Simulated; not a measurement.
**Ta2C: element swaps in one structure**

An exercise on one series of results from a longer session: the logs are not shown, and one member is left open.

Method: DFT r2SCAN, scalar-relativistic, plane waves, PAW.

2 further runs of the same task are left out: 2 set aside as unsound or not needed.

## Starting point

Symmetry: P-3m1, No. 164, trigonal system. The conventional cell has a = 3.110 Å, b = 3.110 Å, c = 4.942 Å, α = 90.00°, β = 90.00°, γ = 120.00°. Ta (site symmetry 3m) has 3 C at 2.19 Å as nearest neighbours. Around C (site symmetry -3m) lie 6 Ta at 2.19 Å.

Coordinates:

```
Ta C
1.0
     3.11016    0.00000    0.00000
    -1.55508    2.69348    0.00000
     0.00000    0.00000    4.94230
Ta C
2 1
Direct
  0.33333 0.66667 0.25356
  0.66667 0.33333 0.74644
  0.00000 0.00000 0.00000
```

It is the result of an earlier relaxation at this level (volume 13.80 Å³/atom; gap on the mesh: none (metal)).

The first run:

input.yaml reads:

```yaml
crystal:
  lattice:
    - [3.0848011598, 0.0, 0.0]
    - [-1.5424005799, 2.67151617, 0.0]
    - [0.0, 0.0, 4.9019946502]
  atoms:
    - { symbol: Ta, position: [0.3333333333, 0.6666666667, 0.2535635793] }
    - { symbol: Ta, position: [0.6666666667, 0.3333333333, 0.7464364207] }
    - { symbol: "N", position: [0.0, 0.0, 0.0] }
basis:
  ecutwfc: 500
kpoints:
  mp_grid: { grid: [6, 6, 4] }
hamiltonian:
  xc: r2scan
scf:
  occupations: { method: gaussian, width: 0.1 }
output:
  forces: true
  stress: true
  eigenvalues: true
```

Command:

```bash
> dft run input.yaml --threads 1 --pin off --max-ram 2560MiB --backend cpu --events-out ev --progress --plain --runs-dir out
```

Steps of the session up to this table: Probe: one point at the start (Ta2N); Relaxing cell and atoms (Ta2N); A first look at the start (Ta2Si); Coarse relaxation (Ta2Si); Relaxing cell and atoms (Ta2Si).

One of the session's tables, all rows but one given; the rest of the session is left out.

| swap | volume (Å³/atom) | a (Å) | b (Å) | c (Å) | ΔH_f (eV/atom) |
| --- | --- | --- | --- | --- | --- |
| none | 13.80 | 3.110 | 3.110 | 4.942 | -0.698 |
| Ta → Nb | ? | ? | ? | ? | ? |
| Ta → Mo | 12.49 | 3.052 | 3.052 | 4.644 | -0.065 |
| C → N | 13.35 | 3.073 | 3.073 | 4.895 | -0.913 |
| C → Si | 17.52 | 3.343 | 3.343 | 5.431 | -0.004 |

Estimate the missing values for Ta → Nb.

As computed: volume (Å³/atom): 14.13; a (Å): 3.134; b (Å): 3.134; c (Å): 4.982; ΔH_f (eV/atom): -0.580. In the column «volume (Å³/atom)» it lies between none (13.80) and C → Si (17.52).

Lengths are those of the computed cell. Formation energies count from the elements' standard states in the same functional (gases as molecules), at zero temperature and without zero-point motion. Rows of earlier swaps come from the sessions before.

To keep in mind: Spin-orbit coupling is left out for Ta. Spin polarisation is off in the runs that give these values; a magnetic solution could lie lower.

Wall-clock times with 3 atoms in the input: r2SCAN single point (2 runs), 3.5 to 4.2 s each; r2SCAN cell relaxation (6 runs), 23 s to 3.9 min each. They ran on one thread of Arm Neoverse V1. This isn't a like-for-like benchmark. The hosts were shared, and the program was a development build.
